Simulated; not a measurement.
YbGe2Ru2:

```xyz
5
Lattice="-2.1015 2.1015 4.8815 2.1015 -2.1015 4.8815 2.1015 2.1015 -4.8815" Properties=species:S:1:pos:R:3 pbc="T T T"
Yb    0.0000    0.0000    0.0000
Ru    2.1015    0.0000    2.4407
Ru    0.0000    2.1015    2.4407
Ge    0.0000    0.0000    6.1019
Ge    0.0000    0.0000    3.6611
```

| Property | Result |
| --- | --- |
| Program | unnamed code |
| Task | relaxation of cell and atoms |
| Functional | LDA |
| Potentials or basis | built-in PAW |
| Cutoff | 420 eV (not typed: the program's choice for these potentials) |
| k mesh | 9 × 9 × 9 |
| Occupations | fermi-dirac, width 0.05 eV |
| Spin | collinear spin, ferromagnetic start |
| Starting moments | [1.0, 1.0, 1.0, 0.0, 0.0] μB |

At the start: volume 17.25 Å³/atom.

How do energy, volume and symmetry change on relaxing?

It ends after 6 steps and the volume is 16.90 Å³/atom (-2.0 %); space group I4/mmm (No. 139, to 0.05 Å); moment 0.00 μB per cell.

The path:
| step | energy change (eV) | largest force (eV/Å) | volume (Å³) |
| --- | --- | --- | --- |
| 1 | 0.0000 | 0.9247 | 86.23 |
| 2 | -0.0600 | 0.0498 | 83.40 |
| 3 | -0.0660 | 0.0012 | 84.69 |
| 4 | -0.0664 | 0.0102 | 84.51 |
| 5 | -0.0664 | 0.0013 | 84.51 |
| 6 | -0.0660 | 0.0011 | 84.51 |

Final structure:
```
Yb Ru Ge
1.0
    -2.07388    2.07388    4.91238
     2.07388   -2.07388    4.91238
     2.07388    2.07388   -4.91238
Yb Ru Ge
1 2 2
Direct
  0.00000 0.00000 0.00000
  0.25000 0.75000 0.50000
  0.75000 0.25000 0.50000
  0.62796 0.62796 0.00000
  0.37204 0.37204 0.00000
```

Caveat: the plane-wave basis is chosen anew once the cell has moved, so the energies of steps on either side of that aren't comparable; without U or exact exchange the f levels are misplaced, which can close gaps and shift moments and volumes; the PAW data sets come from PBE, with cores solved anew for the run's functional, which leaves a small shift of forces and pressure; the starting moments weren't kept.

A run of the LDA cell relaxation behind this (5 atoms in its input) took 10 min of wall time on 2 threads of AMD EPYC 7571, with a peak memory of 0.81 GiB. Command: `dft run input.yaml --threads 2 --pin off --max-ram 5632MiB --backend cpu --events-out ev --progress --plain --runs-dir out`. The host was shared, so the time is rough. The program was a development build.
